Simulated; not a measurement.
## Deforming TaGa₃

```
CELL_PARAMETERS angstrom
-1.89800 1.89800 4.35200
1.89800 -1.89800 4.35200
1.89800 1.89800 -4.35200
ATOMIC_POSITIONS crystal
Ta 0.00000 0.00000 0.00000
Ga 0.75000 0.25000 0.50000
Ga 0.25000 0.75000 0.50000
Ga 0.50000 0.50000 0.00000
```

Atom numbers follow the list: Ta1, Ga2, Ga3, Ga4.

The cell is COD entry 1522718, as deposited and not checked against the literature; nothing was relaxed.

Spin–orbit coupling is left out, though it moves levels of the heavy atoms by tenths of an eV or more.

Computed with DFT, PBEsol, PAW with the program's default frozen-core files, scalar-relativistic.

Sampling and basis: a Γ-centred 14×14×14 k mesh, Fermi–Dirac smearing of 0.05 eV, cutoff 420 eV, no spin polarisation; the PAW files were made with PBE, and the program remakes their frozen cores for this functional.

The unchanged cell is at -2.47 GPa.

In a metal, stresses and small energies carry noise from the k mesh.

x, y and z are the Cartesian axes of the cell as listed; fractional coordinates follow a strain, and an engineering shear is twice the off-diagonal strain component.

Question: With this change (equal xy, yz and zx engineering shear strains of -2 %), what becomes of the energy and stress and forces?

Answer: Energy change +5.2 meV/atom; stress change (xx, yy, zz, yz, xz, xy) 0.25, 0.25, 0.18, 1.50, 1.50, 2.34 GPa, compression positive; change of the force on Ga2 (0.042, -0.042, 0.000) eV/Å.

Question: With this change (equal xy, yz and zx engineering shear strains of -1 %), what becomes of the energy and stress and forces?

Answer: Energy change +1.3 meV/atom; stress change (xx, yy, zz, yz, xz, xy) 0.06, 0.06, 0.05, 0.74, 0.74, 1.16 GPa, compression positive; change of the force on Ga2 (0.021, -0.021, 0.000) eV/Å.

Question: With this change (equal xy, yz and zx engineering shear strains of +1 %), what becomes of the energy and stress and forces?

Answer: Energy change +1.3 meV/atom; stress change (xx, yy, zz, yz, xz, xy) 0.06, 0.06, 0.05, -0.73, -0.73, -1.15 GPa, compression positive; change of the force on Ga2 (-0.022, 0.022, 0.000) eV/Å.

Question: With this change (equal xy, yz and zx engineering shear strains of +2 %), what becomes of the energy and stress and forces?

Answer: Energy change +5.0 meV/atom; stress change (xx, yy, zz, yz, xz, xy) 0.25, 0.25, 0.21, -1.44, -1.44, -2.28 GPa, compression positive; change of the force on Ga2 (-0.043, 0.043, 0.000) eV/Å.

Run times: 5 timed runs behind this (inputs of 4 atoms) took 76 to 96 s of wall time each (median 87 s), on one thread of Arm Neoverse V2. Launch command: `dft run input.yaml --threads 1 --pin off --max-ram 4096MiB --backend cpu --events-out ev --progress --plain --runs-dir out`. The hosts were shared with other jobs. The program was a development build.
